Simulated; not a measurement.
KH (Fm-3m): the band gap by level of theory

All numbers come from a plane-wave code. No spin polarisation and no zero-point or thermal motion.

Structure: a 2-atom cell of KH started from a crystallographic database with hydrogen sites as listed, at its r2SCAN minimum. The symmetry is Fm-3m (No. 225, cubic); a = 5.658 Å in the conventional setting, 22.64 Å³ an atom. K is surrounded by 6 H at 2.83 Å; H is surrounded by 6 K at 2.83 Å.

On this one geometry the levels give:

| level | k mesh | gap (eV) | kind | edges | least direct gap (eV) | rough cost |
| --- | --- | --- | --- | --- | --- | --- |
| LDA | 8×8×8 | 3.07 | direct | L | 3.07 | 1.9 core-seconds |
| PBE | 8×8×8 | 3.44 | direct | L | 3.44 | 3 core-seconds |
| r2SCAN | 8×8×8 | 3.88 | direct | L | 3.88 | 5 core-seconds |
| HSE06 | 6×6×6 | 4.50 | direct | L | 4.50 | 100 core-seconds |
| DDH-PBE0 | 6×6×6 | 6.07 | direct | L | 6.07 | 100 core-seconds |
| PBE0 | 6×6×6 | 5.23 | direct | L | 5.23 | 100 core-seconds |
| Hartree-Fock | 6×6×6 | 11.04 | direct | L | 11.04 | 110 core-seconds |
| G0W0@PBE (135 empty bands, 120 eV, 4×4×4) | 4×4×4 | 5.79 | – | L (mesh) | – | 25 core-seconds |
| G0W0@PBE (335 empty bands, 220 eV, 4×4×4) | 4×4×4 | 5.85 | – | L (mesh) | – | 3 core-minutes |

PBE: smearing of 0.02 eV; the others have fixed occupations.
Wave cutoffs: 420 eV, 500 eV (r2SCAN). Set aside, since their points miss a band edge that the other levels read or their mesh is too coarse: LC-ωPBE.
The G0W0 gap is PBE's gap over the path plus the quasiparticle shift read on the mesh. The G0W0 figures hold for the stated bands, cutoff and mesh and aren't extrapolated.
Costs come from shared machines and give only the order; PBE's includes the band path.

HSE06 gives a direct gap of 4.50 eV at L.

Taking G0W0@PBE (335 empty bands, 220 eV, 4×4×4), 5.85 eV, as the yardstick (a computed one, not at the basis limit), DDH-PBE0 comes nearest, +0.22 eV off, at about 19 times r2SCAN's cost; G0W0 itself took about 40 times r2SCAN's cost. The others: PBE0 -0.62, HSE06 -1.35, r2SCAN -1.97, PBE -2.41, LDA -2.78, Hartree-Fock +5.19 eV. The yardstick's own error is a tenth of an eV or more. r2SCAN covers 42 % of the step from PBE to HSE06, while HSE06 needs about 18 times r2SCAN's cost (on a coarser mesh). All these functionals give a gap of the same kind, direct.

r2SCAN (ground state on 6×6×6): The electronic dielectric tensor ε∞ is 2.57 in all directions. Born charges, averaged over directions: K +0.97, H -0.97 e. PBE (ground state on 6×6×6): ε∞: 2.73 in all directions. Born charges, averaged over directions: K +0.99, H -0.99 e.

On the PBEsol cell (a = 5.603 Å), with PBEsol: The optical mode at Γ lies at 467 cm⁻¹ without the longitudinal term. With the long-range field the highest mode reaches 774 cm⁻¹. The electronic dielectric tensor ε∞ is 2.84 in all directions. With the ions relaxed, ε⁰ is 7.8 in all directions. Born charges, averaged over directions: K +0.98, H -0.98 e.

The meshes of the hybrids are coarse, so their gaps aren't converged to the digits shown.
